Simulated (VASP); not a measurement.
ScCu2: equation of state with PBE

ScCu2:

```
Cu Sc
1.0
    -1.63793    1.63793    4.16291
     1.63793   -1.63793    4.16291
     1.63793    1.63793   -4.16291
Cu Sc
2 1
Direct
  0.32616 0.32616 0.00000
  0.67384 0.67384 0.00000
  0.00000 0.00000 0.00000
```

The cell comes from a database or a generator and needn't be the stable form of this composition.

```
Program                : VASP 6.6.1
Task                   : equation of state
Functional             : PBE
Potentials or basis    : VASP PAW PBE potentials, release 64 (Cu, Sc_sv)
Cutoff                 : 520 eV
k mesh                 : 11 × 11 × 11
Occupations            : fermi-dirac, width 0.05 eV
Spin                   : no spin polarisation
Further INCAR settings : ALGO = Normal; EDIFF = 1e-07; NBANDS = 24
```

The equilibrium volume is 15.34 Å³/atom. The bulk modulus at fixed shape and positions is 100 GPa and the pressure derivative of the bulk modulus is 4.4.

Energy against volume, from the lowest point:
```tsv
volume (Å³/atom)	energy (meV/atom)
13.998	43.13
14.295	24.98
14.593	12.10
14.891	3.96
15.189	0.06
15.487	0.00
15.785	3.38
```

All runs of the series together: 13 min on 1 thread of Intel(R) Xeon(R) 6975P-C (Granite Rapids), on a shared host.

Caveat: the cell was scaled at fixed shape and fractional positions, which overstates the stiffness of a crystal with free parameters, most of all of layers and chains.
